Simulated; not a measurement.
Method: DFT PBE+D3(BJ), scalar-relativistic, plane waves, PAW. All cells share a 420 eV cutoff and Γ-centred k meshes spaced at most about 0.3 Å⁻¹ (2π included). No spin polarisation.

These are static total energies at zero pressure.

Two forms of ZnS were relaxed alike.

A.

```yaml
crystal:
  lattice:
    - [3.79394, 0.00000, 0.00000]
    - [-1.89697, 3.28565, 0.00000]
    - [0.00000, 0.00000, 6.23549]
  atoms:
    - { symbol: Zn, position: [0.33333, 0.66667, 0.00561] }
    - { symbol: Zn, position: [0.66667, 0.33333, 0.50561] }
    - { symbol: S, position: [0.33333, 0.66667, 0.37939] }
    - { symbol: S, position: [0.66667, 0.33333, 0.87939] }
```

B.

```yaml
crystal:
  lattice:
    - [3.85944, 0.00000, 0.00000]
    - [-1.92972, 3.34237, 0.00000]
    - [0.00000, 0.00000, 6.86902]
  atoms:
    - { symbol: Zn, position: [0.00000, 0.00000, 0.75000] }
    - { symbol: Zn, position: [0.00000, 0.00000, 0.25000] }
    - { symbol: S, position: [0.66667, 0.33333, 0.75000] }
    - { symbol: S, position: [0.33333, 0.66667, 0.25000] }
```

Task: Which would you expect to be lower, and how large is the difference?

Result: A is lower, by 292 meV/atom. A has the wurtzite type, space group P6_3mc (No. 186), 19.4 Å³/atom and a gap of 2.24 eV on its mesh; B has space group P6_3/mmc (No. 194), 22.2 Å³/atom and a gap of 1.90 eV. Counting S atoms around Zn (those within 1.25 times the shortest such distance or 1.15 times the sum of covalent radii, 1.27 where that leaves under three), A has Zn 4 and B has Zn 3. Origin: A, reached from a cell as deposited in COD; B, invented. The lowest form computed isn't among them: it has the zinc blende type, space group F-43m (No. 216), 19.4 Å³/atom, is reached from a cell as deposited in COD and lies 4 meV/atom below the best shown.

Kohn–Sham gaps at this level usually fall short of measured ones. Cells relaxed within their symmetry can be saddle points. Some structure types and database cells were kept out of the candidates from the start, so a known form may be missing.
